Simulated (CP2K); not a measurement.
# MoPt2 (Immm) in CP2K: further runs

One crystal, MoPt2, is run at these levels: PBEsol, LDA; tasks: band structure.

Program: CP2K 2026.2. These are calculated values, not measurements. Logs are shortened: lines on timing, memory, paths and dates and some standing lists are left out, and cuts for length are marked.

## 1. Starting point

It takes space group Immm (No. 71, orthorhombic). Conventional cell: a = 2.748 Å, b = 3.915 Å, c = 8.238 Å, α = 90.00°, β = 90.00°, γ = 90.00°. Around Pt (site symmetry mm2) lie 3 Pt at 2.42 to 2.75 Å and 4 Mo at 2.68 Å. Around Mo (site symmetry mmm) lie 10 Pt at 2.68 to 2.91 Å and 2 Mo at 2.75 Å.

## 2. Band structure, PBEsol

The input, mopt2_bands.inp:

```
&GLOBAL
  PROJECT mopt2_bands
  RUN_TYPE ENERGY_FORCE
  PRINT_LEVEL LOW
&END GLOBAL
&FORCE_EVAL
  METHOD QS
  STRESS_TENSOR ANALYTICAL
  &DFT
    BASIS_SET_FILE_NAME BASIS_MOLOPT_UZH
    POTENTIAL_FILE_NAME POTENTIAL_UZH
    &MGRID
      CUTOFF 450
      REL_CUTOFF 60
      NGRIDS 5
    &END MGRID
    &QS
      METHOD GPW
      EPS_DEFAULT 1.0E-9
    &END QS
    &KPOINTS
      SCHEME MONKHORST-PACK 12 12 12
      GAMMA_CENTERED T
      SYMMETRY T
      SYMMETRY_BACKEND SPGLIB
    &END KPOINTS
    &SCF
      SCF_GUESS ATOMIC
      EPS_SCF 1.0E-6
      MAX_SCF 100
      ADDED_MOS 21
      CHOLESKY OFF
      EPS_EIGVAL 1.0E-7
      &DIAGONALIZATION ON
        ALGORITHM STANDARD
      &END DIAGONALIZATION
      &MIXING ON
        METHOD BROYDEN_MIXING
        ALPHA 0.4
        BETA 1.5
        NBUFFER 8
      &END MIXING
      &SMEAR ON
        METHOD FERMI_DIRAC
        ELECTRONIC_TEMPERATURE [K] 300.557
      &END SMEAR
    &END SCF
    &XC
      &XC_FUNCTIONAL
        &GGA_X_PBE_SOL
        &END GGA_X_PBE_SOL
        &GGA_C_PBE_SOL
        &END GGA_C_PBE_SOL
      &END XC_FUNCTIONAL
    &END XC
    &PRINT
      &KPOINTS ON
      &END KPOINTS
      &MULLIKEN ON
      &END MULLIKEN
      &MO ON
        ENERGIES T
        OCCUPATION_NUMBERS T
        &EACH
          QS_SCF 0
        &END EACH
        ADD_LAST NUMERIC
      &END MO
      &BAND_STRUCTURE
        FILE_NAME bands.bs
        ADDED_MOS 2
        &KPOINT_SET
          UNITS B_VECTOR
          NPOINTS 8
          SPECIAL_POINT GAMMA 0.00000000 0.00000000 0.00000000
          SPECIAL_POINT X -0.27781826 0.27781826 0.27781826
          SPECIAL_POINT L -0.47135577 0.47135577 0.08428074
          SPECIAL_POINT T -0.50000000 0.50000000 0.00000000
          SPECIAL_POINT W -0.75000000 0.25000000 0.25000000
          SPECIAL_POINT R -0.50000000 0.00000000 0.50000000
          SPECIAL_POINT X1 -0.72218174 -0.27781826 0.72218174
          SPECIAL_POINT Z -0.50000000 -0.50000000 0.50000000
          SPECIAL_POINT GAMMA 0.00000000 0.00000000 0.00000000
          SPECIAL_POINT Y -0.30646248 0.30646248 -0.30646248
          SPECIAL_POINT S -0.50000000 0.00000000 0.00000000
          SPECIAL_POINT W -0.75000000 0.25000000 0.25000000
        &END KPOINT_SET
        &KPOINT_SET
          UNITS B_VECTOR
          NPOINTS 8
          SPECIAL_POINT L1 -0.52864423 0.52864423 -0.08428074
          SPECIAL_POINT Y -0.30646248 0.30646248 -0.30646248
        &END KPOINT_SET
        &KPOINT_SET
          UNITS B_VECTOR
          NPOINTS 8
          SPECIAL_POINT Y1 -0.69353752 -0.30646248 0.30646248
          SPECIAL_POINT Z -0.50000000 -0.50000000 0.50000000
        &END KPOINT_SET
      &END BAND_STRUCTURE
    &END PRINT
  &END DFT
  &SUBSYS
    &CELL
      A 4.7629658040 0.0000000000 0.0000000000
      B 2.3612344100 4.1364737774 0.0000000000
      C -3.1539656945 -2.7711619947 2.2492231652
      PERIODIC XYZ
    &END CELL
    &COORD
      SCALED
      Pt  0.3530000000 0.3530000000 0.0000000000
      Pt  0.6470000000 0.6470000000 0.0000000000
      Mo  0.0000000000 0.0000000000 0.0000000000
    &END COORD
    &KIND Pt
      BASIS_SET TZVP-MOLOPT-PBE-GTH-q18
      POTENTIAL GTH-PBE-q18
    &END KIND
    &KIND Mo
      BASIS_SET TZVP-MOLOPT-PBE-GTH-q14
      POTENTIAL GTH-PBE-q14
    &END KIND
    &PRINT
      &ATOMIC_COORDINATES ON
      &END ATOMIC_COORDINATES
      &CELL ON
      &END CELL
    &END PRINT
  &END SUBSYS
  &PRINT
    &FORCES ON
    &END FORCES
    &STRESS_TENSOR ON
    &END STRESS_TENSOR
  &END PRINT
&END FORCE_EVAL
```

Potentials or basis: POTENTIAL_UZH Pt GTH-PBE-q18, Mo GTH-PBE-q14; TZVP-MOLOPT-PBE-GTH basis.

The run is started by

```console
$ OMP_NUM_THREADS=1 cp2k.psmp -i mopt2_bands.inp -o mopt2_bands.out
```

mopt2_bands.out:

```text

 CP2K| version string:                                       CP2K version 2026.2
 CP2K| Input file name                                           mopt2_bands.inp

 GLOBAL| Force Environment number                                              1
 GLOBAL| Basis set file name                                    BASIS_MOLOPT_UZH
 GLOBAL| Potential file name                                       POTENTIAL_UZH
 GLOBAL| MM Potential file name                                     MM_POTENTIAL
 GLOBAL| Coordinate file name                                      __STD_INPUT__
 GLOBAL| Method name                                                        CP2K
 GLOBAL| Project name                                                mopt2_bands
 GLOBAL| Run type                                                   ENERGY_FORCE
 GLOBAL| FFT library                                                       FFTW3
[... 6 lines left out ...]
 GLOBAL| Total number of message passing processes                             1
 GLOBAL| Number of threads for this process                                    1
 GLOBAL| CPU model name                                 Intel(R) Xeon(R) 6975P-C

 CELL| Volume [angstrom^3]:                                            44.313932
 CELL| Vector a [angstrom]:       4.763     0.000     0.000   |a| =     4.762966
 CELL| Vector b [angstrom]:       2.361     4.136     0.000   |b| =     4.762966
 CELL| Vector c [angstrom]:      -3.154    -2.771     2.249   |c| =     4.762966
 CELL| Angle (b,c), alpha [degree]:                                   146.466557
 CELL| Angle (a,c), beta  [degree]:                                   131.466746
 CELL| Angle (a,b), gamma [degree]:                                    60.280863
 CELL| Numerically orthorhombic:                                              NO
 CELL| Periodicity                                                           XYZ

 CELL_REF| Volume [angstrom^3]:                                        44.313932
 CELL_REF| Vector a [angstrom     4.763     0.000     0.000   |a| =     4.762966
 CELL_REF| Vector b [angstrom     2.361     4.136     0.000   |b| =     4.762966
 CELL_REF| Vector c [angstrom    -3.154    -2.771     2.249   |c| =     4.762966
 CELL_REF| Angle (b,c), alpha [degree]:                               146.466557
 CELL_REF| Angle (a,c), beta  [degree]:                               131.466746
 CELL_REF| Angle (a,b), gamma [degree]:                                60.280863
 CELL_REF| Numerically orthorhombic:                                          NO
 CELL_REF| Periodicity                                                       XYZ
[... 9 lines left out ...]
 TOTAL NUMBERS AND MAXIMUM NUMBERS

  Total number of            - Atomic kinds:                                   2
                             - Atoms:                                          3
                             - Shell sets:                                     3
                             - Shells:                                        33
                             - Primitive Cartesian functions:                 18
                             - Cartesian basis functions:                    123
                             - Spherical basis functions:                    105

  Maximum angular momentum of- Orbital basis functions:                        3
                             - Local part of the GTH pseudopotential:          2
                             - Non-local part of the GTH pseudopotential:      5

 MODULE QUICKSTEP: ATOMIC COORDINATES IN ANGSTROM

   Atom Kind Element         X             Y             Z       Z(eff)     Mass
      1    1 Pt   78      2.514843      1.460175      0.000000  18.0000 195.0840
      2    1 Pt   78      4.609358      2.676299      0.000000  18.0000 195.0840
      3    2 Mo   42      0.000000      0.000000      0.000000  14.0000  95.9600

 SCF PARAMETERS         Density guess:                                    ATOMIC
                        --------------------------------------------------------
                        max_scf:                                             100
[... 7 lines left out ...]
                        --------------------------------------------------------
                        level_shift [a.u.]:                             0.000000
                        added MOs                                        21    0
                        --------------------------------------------------------
                        Mixing method:                            BROYDEN_MIXING
                                                charge density mixing in g-space
[... 66 lines left out ...]
 Number of electrons:                                                         50
 Number of occupied orbitals:                                                 25
 Number of molecular orbitals:                                                46

 Number of orbital functions:                                                105
 Number of independent orbital functions:                                    105

 SCF WAVEFUNCTION OPTIMIZATION

  Step     Update method      Time    Convergence         Total energy    Change
  ------------------------------------------------------------------------------
     1 NoMix/Diag. 0.40E+00   19.2     0.99115136      -309.1316238094 -3.09E+02
     2 Broy./Diag. 0.40E+00   16.3     0.14466139      -311.8815467997 -2.75E+00
     3 Broy./Diag. 0.40E+00   15.9     0.16041470      -309.6470263007  2.23E+00
     4 Broy./Diag. 0.40E+00   15.5     0.02680501      -308.1332486674  1.51E+00
     5 Broy./Diag. 0.40E+00   15.7     0.01829889      -307.9194556756  2.14E-01
     6 Broy./Diag. 0.40E+00   15.5     0.00095444      -307.9537580837 -3.43E-02
     7 Broy./Diag. 0.40E+00   15.0     0.00053137      -307.9508377361  2.92E-03
     8 Broy./Diag. 0.40E+00   15.6     0.00007349      -307.9480863623  2.75E-03
     9 Broy./Diag. 0.40E+00   17.4     0.00009499      -307.9485858686 -5.00E-04
    10 Broy./Diag. 0.40E+00   16.2     0.00000667      -307.9485105217  7.53E-05
    11 Broy./Diag. 0.40E+00   15.3     0.00000427      -307.9485277373 -1.72E-05
    12 Broy./Diag. 0.40E+00   16.0     0.00000175      -307.9485122728  1.55E-05
    13 Broy./Diag. 0.40E+00   16.0     0.00000037      -307.9485132464 -9.74E-07

  *** SCF run converged in    13 steps ***

  Electronic density on regular grids:        -50.0000000234       -0.0000000234
  Core density on regular grids:               49.9999999722       -0.0000000278
  Total charge density on r-space grids:       -0.0000000512
  Total charge density g-space grids:          -0.0000000512

  Overlap energy of the core charge distribution:               0.00000000699220
  Self energy of the core charge distribution:               -493.20364447110268
  Core Hamiltonian energy:                                    110.06156137279393
  Hartree energy:                                             106.25053596009843
  Exchange-correlation energy:                                -31.05681024897633
  Electronic entropic energy:                                  -0.00015586613856
  Fermi energy:                                                 0.64014380624816

  Total energy:                                              -307.94851324636608
  Total energy (extrapolated to T->0):                       -307.94843531329678

 MO| EIGENVALUES AND OCCUPATION NUMBERS FOR K POINT 1
 MO|
 MO|  Index      Eigenvalue [a.u.]        Eigenvalue [eV]             Occupation
 MO|      1              -2.988355             -81.317272               2.000000
 MO|      2              -2.987304             -81.288668               2.000000
 MO|      3              -1.608889             -43.780103               2.000000
 MO|      4              -1.334942             -36.325626               2.000000
 MO|      5              -1.326213             -36.088101               2.000000
 MO|      6              -1.321802             -35.968067               2.000000
[... 714 lines left out ...]
 MO|     45               1.637192              44.550271               0.000000
 MO|     46               1.698521              46.219095               0.000000
 MO| Sum:                                                              50.000000
 MO| E(Fermi):            0.640144 a.u.         17.419199 eV

 [... the levels of further k-points ...]

 !-----------------------------------------------------------------------------!
                     Mulliken Population Analysis

 #  Atom  Element  Kind  Atomic population                           Net charge
       1     Pt       1         17.859152                              0.140848
       2     Pt       1         17.859150                              0.140850
       3     Mo       2         14.281698                             -0.281698
 # Total charge                             50.000000                 -0.000000

 !-----------------------------------------------------------------------------!

 KPOINTS| Band Structure Calculation
 KPOINTS| Number of k-point sets                                               3
 KPOINTS| Number of added MOs/bands                                            2
 KPOINTS| Number of k-points in set    1                                      89
 KPOINTS| In units of b-vector [2pi/Bohr]
 KPOINTS| Special point     1       GAMMA     0.000000     0.000000     0.000000
 KPOINTS| Special point     2           X    -0.277818     0.277818     0.277818
 KPOINTS| Special point     3           L    -0.471356     0.471356     0.084281
 KPOINTS| Special point     4           T    -0.500000     0.500000     0.000000
 KPOINTS| Special point     5           W    -0.750000     0.250000     0.250000
 KPOINTS| Special point     6           R    -0.500000     0.000000     0.500000
 KPOINTS| Special point     7          X1    -0.722182    -0.277818     0.722182
 KPOINTS| Special point     8           Z    -0.500000    -0.500000     0.500000
 KPOINTS| Special point     9       GAMMA     0.000000     0.000000     0.000000
 KPOINTS| Special point    10           Y    -0.306462     0.306462    -0.306462
 KPOINTS| Special point    11           S    -0.500000     0.000000     0.000000
 KPOINTS| Special point    12           W    -0.750000     0.250000     0.250000
 KPOINTS| Number of k-points in set    2                                       9
 KPOINTS| In units of b-vector [2pi/Bohr]
 KPOINTS| Special point     1          L1    -0.528644     0.528644    -0.084281
 KPOINTS| Special point     2           Y    -0.306462     0.306462    -0.306462
 KPOINTS| Number of k-points in set    3                                       9
 KPOINTS| In units of b-vector [2pi/Bohr]
 KPOINTS| Special point     1          Y1    -0.693538    -0.306462     0.306462
 KPOINTS| Special point     2           Z    -0.500000    -0.500000     0.500000

 ENERGY| Total FORCE_EVAL ( QS ) energy [hartree]           -307.948512375243581

 FORCES| Atomic forces [hartree/bohr]
 FORCES|   Atom     x               y               z               |f|
 FORCES|      1 -8.80357226E-02 -5.11155508E-02 -7.08854764E-11   1.01799253E-01
 FORCES|      2  8.80357214E-02  5.11155512E-02  5.09562272E-10   1.01799252E-01
 FORCES|      3  1.46534452E-09 -1.50199950E-10 -4.37960890E-10   1.53675123E-09
 FORCES| Sum     2.65176639E-10  1.72834816E-10  7.15906148E-13
 FORCES| Total atomic force                                       3.16529677E-10

 STRESS| Analytical stress tensor [bar]
 STRESS|                        x                   y                   z
 STRESS|      x        2.34741727427E+05   1.01649635365E+05   7.37599385984E+03
 STRESS|      y        1.01649635365E+05   1.18692375192E+05  -1.27049098801E+04
 STRESS|      z        7.37599385984E+03  -1.27049098801E+04   4.90538627860E+04
 STRESS| 1/3 Trace                                             1.34162655135E+05
 STRESS| Determinant                                           7.96485305712E+14

 STRESS| Eigenvectors and eigenvalues of the analytical stress tensor [bar]
 STRESS|                        1                   2                   3
 STRESS| Eigenvalues   3.87422786444E+04   6.99837235210E+04   2.93761963240E+05
 STRESS|      x          -0.288471896028     -0.410987304937      0.864796739346
 STRESS|      y           0.496834999264      0.707833584889      0.502122096317
 STRESS|      z           0.818497983326     -0.574509400518     -0.000002781040
```

Wall time 3.9 min (1 thread of Intel Xeon 6975P-C (Granite Rapids), shared host); peak memory 0.85 GiB.

Results:

```
Free energy            : -8379.7052 eV
Pressure               : 13.4 GPa
Largest force          : 5.235 eV/Å
Band gap on the k mesh : none (metal or under the smearing width)
Mulliken charges       : Pt +0.14; Mo -0.28 e
```

Forces in eV/Å, atoms in the order of the input:
```
Pt  -4.527 -2.628  0.000
Pt   4.527  2.628  0.000
Mo   0.000  0.000  0.000
```

Levels at the corners of the path, in eV from the Fermi level:
```
point  band 22  band 23  band 24  band 25  band 26  band 27  band 28  band 29
    Γ    -2.92    -2.10    -1.70    -1.53    -0.80     1.04     2.39     5.11
    X    -1.05    -0.96     0.27     0.48     0.72     1.65     2.08     2.28
    L    -1.66    -1.46    -0.31    -0.22     0.62     1.31     3.31     4.66
    T    -2.48    -0.58    -0.30    -0.22     0.41     0.65     3.09     4.95
    W    -2.65    -1.78    -1.62     0.16     1.02     2.92     3.16     3.75
    R    -1.60     0.23     0.53     0.68     1.83     1.93     2.45     2.55
   X1    -1.05    -0.96     0.27     0.48     0.72     1.65     2.08     2.28
    Z    -2.70    -1.79    -1.22    -0.71     1.20     1.21     1.73     2.01
    Γ    -2.92    -2.10    -1.70    -1.53    -0.80     1.04     2.39     5.11
    Y    -2.69    -2.06    -1.84    -1.27    -0.78     0.89     1.41     1.57
    S    -2.60    -2.52    -1.80    -0.90     0.15     1.19     1.75     1.89
    W    -2.65    -1.78    -1.62     0.16     1.02     2.92     3.16     3.75
   L1    -1.66    -1.46    -0.31    -0.22     0.62     1.31     3.31     4.66
    Y    -2.69    -2.06    -1.84    -1.27    -0.78     0.89     1.41     1.57
   Y1    -2.69    -2.06    -1.84    -1.27    -0.78     0.89     1.41     1.57
    Z    -2.70    -1.79    -1.22    -0.71     1.20     1.21     1.73     2.01
```

Caveat: Mulliken charges move with the basis; the potentials were made for another functional, which shifts forces and pressure; spin-orbit coupling is left out, which moves the levels of the heavy elements; the basis of atomic orbitals isn't converged, which shifts pressures, moduli and gaps.

(Continued in part 2 of 2.)
